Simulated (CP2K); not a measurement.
Crystal: CuCl.

```
CELL_PARAMETERS angstrom
3.91000 0.00000 0.00000
-1.95500 3.38616 0.00000
0.00000 0.00000 6.42000
ATOMIC_POSITIONS crystal
Cu 0.66667 0.33333 0.50000
Cu 0.33333 0.66667 0.00000
Cl 0.66667 0.33333 0.88500
Cl 0.33333 0.66667 0.38500
```

Base run:

| Item | Value |
| --- | --- |
| Program | CP2K 2026.2 |
| Functional | LDA |
| Potentials or basis | GTH_POTENTIALS Cu GTH-PADE-q11, Cl GTH-PADE-q7; DZVP-MOLOPT-SR-GTH basis |
| Density cutoff | 6123 eV |
| k mesh | 6 × 6 × 3 |
| Occupations | fermi-dirac, width 0.05 eV |
| Spin | no spin polarisation |
| Hubbard terms | Cu d U = 8.0 eV |

Its results: band gap on the k mesh 3.16 eV, direct; largest force 0.026 eV/Å.

Question: The run is repeated on the same cell with these changes: hubbard terms from Cu d U = 8.0 eV to Cu d U = 2.0 eV. What comes out?

Answer: Band gap on the k mesh 1.08 eV, direct; largest force 0.068 eV/Å.

Caveats: the U term came out negative, which shows unphysical Mulliken occupations; this program's U acts on Mulliken populations of all basis functions of the shell, so it isn't the U of plane-wave codes; energies scatter by some meV and the pressure isn't listed; the basis of atomic orbitals isn't converged, which shifts pressures, moduli and gaps.

Of two timed runs behind this (LDA+U single point; inputs of 4 atoms), the shorter took 55 s of wall time and the longer 58 s, on one thread of AMD EPYC 7R43 (Zen 3). Launch command: `OMP_NUM_THREADS=1 cp2k.psmp -i cucl_scf.inp -o cucl_scf.out`. The hosts were shared with other jobs.
